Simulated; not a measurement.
Relaxing vanadium (bcc)

The calculation used DFT, LDA (PW92), plane waves (420 eV) with PAW, scalar-relativistic. The PAW files were generated under PBE, with cores re-solved for the functional.

k-point mesh 15×15×15, Fermi-Dirac smearing 0.05 eV, starting moments 1.00 μB. Cell and atoms relax.

Starting structure:

```cif
data_structure
_symmetry_space_group_name_H-M 'P 1'
_symmetry_Int_Tables_number 1
_cell_length_a 2.6189
_cell_length_b 2.6189
_cell_length_c 2.6189
_cell_angle_alpha 109.471
_cell_angle_beta 109.471
_cell_angle_gamma 109.471
_cell_volume 13.83
loop_
_atom_site_label
_atom_site_type_symbol
_atom_site_fract_x
_atom_site_fract_y
_atom_site_fract_z
_atom_site_occupancy
V1 V 0.00000 0.00000 0.00000 1
```

Question: The pressure at the start is -17.3 GPa. By how much does the volume change?

Answer: From 13.83 to 12.53 Å³ per atom, -9.4 %. The final cell has a = 2.926 Å.

Question: How much energy does the relaxation gain?

Answer: 76.0 meV per atom.

Path of the relaxation (the plane waves are chosen anew near the end, which can shift the energy a little):

```
step  E − E(final) (meV/atom)  V (Å³/atom)  P (GPa)  max force (eV/Å)
   0                    75.98       13.827   -17.29             0.000
   1                     2.32       12.308     3.98             0.000
   2                    -0.22       12.566    -0.57             0.000
   3                    -0.30       12.533    -0.01             0.000
   4                     0.00       12.533    -0.08             0.000
   5                     0.00       12.528     0.00             0.000
   6                     0.00       12.528     0.00             0.000
```

Question: Which magnetic state does it end in?

Answer: non-magnetic.

Run time: a run of the calculation behind this needed 6.3 s on 4 threads (processor not recorded). The program was a development build.
